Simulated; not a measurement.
The system is YSe.

```
Y Se
1.0
     0.00000    2.85150    2.85150
     2.85150    0.00000    2.85150
     2.85150    2.85150    0.00000
Y Se
1 1
Direct
  0.50000 0.50000 0.50000
  0.00000 0.00000 0.00000
```

Program: an electronic-structure code. Alike in all runs: task single point; cell as given; basis error allowed 0.001 eV/atom. Hardware: 1 thread of Arm Neoverse V2, on a shared host.

Q: Order these runs on this cell by their wall time, lowest first.
A. level revPBE+U; potentials or basis all-electron LAPW, scalar-relativistic; spin non-collinear, ferromagnetic start; U Y d U = 7 eV; k mesh 6 × 6 × 6; cutoff (eV) 202; smearing gaussian 0.05 eV
B. level PBE; potentials or basis all-electron LAPW, scalar-relativistic; spin off; k mesh 8 × 8 × 8; cutoff (eV) 201; smearing gaussian 0.02 eV
C. level BLYP+D3(BJ); potentials or basis all-electron LAPW, relativistic spinors; spin non-collinear, program default start, SOC; k mesh 6 × 6 × 6; cutoff (eV) 201; smearing tetrahedron

A: B (5.8 s), C (44 s), A (280 s).

Caveats: U is the effective U less J, on atomic orbitals that reach past the spheres (some runs); the k mesh is thin for a metal, which can move the energy by tens of meV per atom (some runs); with tetrahedron occupations forces and stress needn't match the slope of the energy (some runs).
